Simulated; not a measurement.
# NiH: from the listed structure to its properties

One table from this session's results is given with a row withheld; the runs are named, their logs left out.

Method: DFT PBEsol, scalar-relativistic, plane waves, PAW.

## Starting point

The structure is cubic, space group Fm-3m (No. 225). The conventional cell has a = 3.677 Å, b = 3.677 Å, c = 3.677 Å, α = 90.00°, β = 90.00°, γ = 90.00°. Around Ni (site symmetry m-3m) lie 6 H at 1.84 Å. H (site symmetry m-3m) is surrounded by 6 Ni at 1.84 Å.

Structure file:

```cif
data_structure
_symmetry_space_group_name_H-M 'P 1'
_symmetry_Int_Tables_number 1
_cell_length_a 2.6003
_cell_length_b 2.6003
_cell_length_c 2.6003
_cell_angle_alpha 60.000
_cell_angle_beta 60.000
_cell_angle_gamma 60.000
_cell_volume 12.43
loop_
_atom_site_label
_atom_site_type_symbol
_atom_site_fract_x
_atom_site_fract_y
_atom_site_fract_z
_atom_site_occupancy
Ni1 Ni 0.00000 0.00000 0.00000 1
H1 H 0.50000 0.50000 0.50000 1
```

Source of the structure: the Materials Project (structure only).

Set-up of the first run:

(A quick probe on a coarse mesh, which set the mesh and smearing, is not shown.)

input.yaml

```yaml
crystal:
  lattice:
    - [0.0, 1.8386712457, 1.8386712457]
    - [1.8386712457, 0.0, 1.8386712457]
    - [1.8386712457, 1.8386712457, 0.0]
  atoms:
    - { symbol: Ni, position: [0.0, 0.0, 0.0] }
    - { symbol: H, position: [0.5, 0.5, 0.5] }
basis:
  ecutwfc: 420
kpoints:
  mp_grid: { grid: [20, 20, 20] }
hamiltonian:
  xc: pbesol
scf:
  occupations: { method: gaussian, width: 0.1 }
output:
  forces: true
  stress: true
  eigenvalues: true
relax:
  adjacent_minimum: "off"
  f_tol: 0.005
  max_steps: 80
  cell: { stress_tol: 0.05 }
```

The run is started by

```
dft run input.yaml --threads 1 --pin off --max-ram 2560MiB --backend cpu --events-out ev --progress --plain --runs-dir out
```

Steps of the session up to this table: The relaxation; The cell scaled to 0.97 of its volume; Volume × 1.03; Point at V/V0 = 0.94; Point at V/V0 = 1.06; Volume × 0.91; Point at V/V0 = 1.10; Volume × 0.88.

One of the session's tables, all rows but one given; the rest of the session is left out.

It belongs to the step «Fit of the equation of state». 

| volume (Å³/atom) | energy above the lowest point (meV/atom) | pressure (GPa) |
| --- | --- | --- |
| 5.437 | 78.4 | 38.19 |
| 5.622 | 41.5 | 26.14 |
| 5.808 | 17.3 | 15.95 |
| 5.993 | 4.1 | 7.32 |
| 6.178 | 0.0 | 0.01 |
| 6.364 | ? | ? |
| 6.549 | 14.1 | -11.45 |
| 6.796 | 36.4 | -17.23 |

Q: Estimate the row for volume (Å³/atom) = 6.364 from the others.

Worked estimate for «energy above the lowest point (meV/atom)». A straight line through the neighbours (6.178, 0.0) and (6.549, 14.1) gives 0.0 + (14.1 − 0.0) × (6.364 − 6.178) / (6.549 − 6.178) = 7.1; a parabola fitted to 4 rows on both sides gives 3.9.

The run gave: energy above the lowest point (meV/atom): 3.7; pressure (GPa): -6.20. In «energy above the lowest point (meV/atom)» the line misses by +3.4 and the parabola by +0.2.

Caveats from the session: Spin polarisation is off in the runs that give these values; a magnetic solution could lie lower.

Wall times with 2 atoms in the input, where recorded: PBEsol single point (8 runs), 1.7 to 7.2 s each; PBEsol cell relaxation, 22 s. They ran on one thread of Intel Xeon Platinum 8259CL (Skylake/Cascade Lake). The times give a sense of scale, and aren't a controlled comparison. The hosts were shared with other jobs. The program was a development build.
